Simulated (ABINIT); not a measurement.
## MnPt in ABINIT: the effect of functional

The system is MnPt.

```
CELL_PARAMETERS angstrom
2.83000 0.00000 0.00000
0.00000 2.83000 0.00000
0.00000 0.00000 3.66000
ATOMIC_POSITIONS crystal
Pt 0.50000 0.50000 0.50000
Mn 0.00000 0.00000 0.00000
```

Alike in all runs:

```yaml
Program: ABINIT 10.8.3 (patched build)
Task: single point
Potentials_or_basis: JTH PAW PBE v2.0
Cutoff: 844 eV
k_mesh: 9 × 9 × 7
Occupations: fermi-dirac, width 0.05 eV
Spin: collinear spin, ferromagnetic start
Starting_moments: "[0.0, 4.0] μB"
```

| functional | pressure (GPa) | moment (μB) |
| --- | --- | --- |
| revPBE | ? | ? |
| PW91 | 4.9 | 4.16 |
| WC | -2.3 | 4.14 |

Problem. What does the run with functional revPBE give?

Solution. Pressure 8.3 GPa; moment 4.21 μB.

Caveats: the PAW data sets were made with another functional, which shifts forces and pressure a little.

Runs at the PBE level aren't shown here.

Wall time of the runs with 2 atoms in the input: WC single point, 4 min; revPBE single point, 4.1 min; PW91 single point, 4.9 min. They ran on one thread of Arm Neoverse V1. This isn't a like-for-like benchmark. The hosts were shared, so the times are rough.
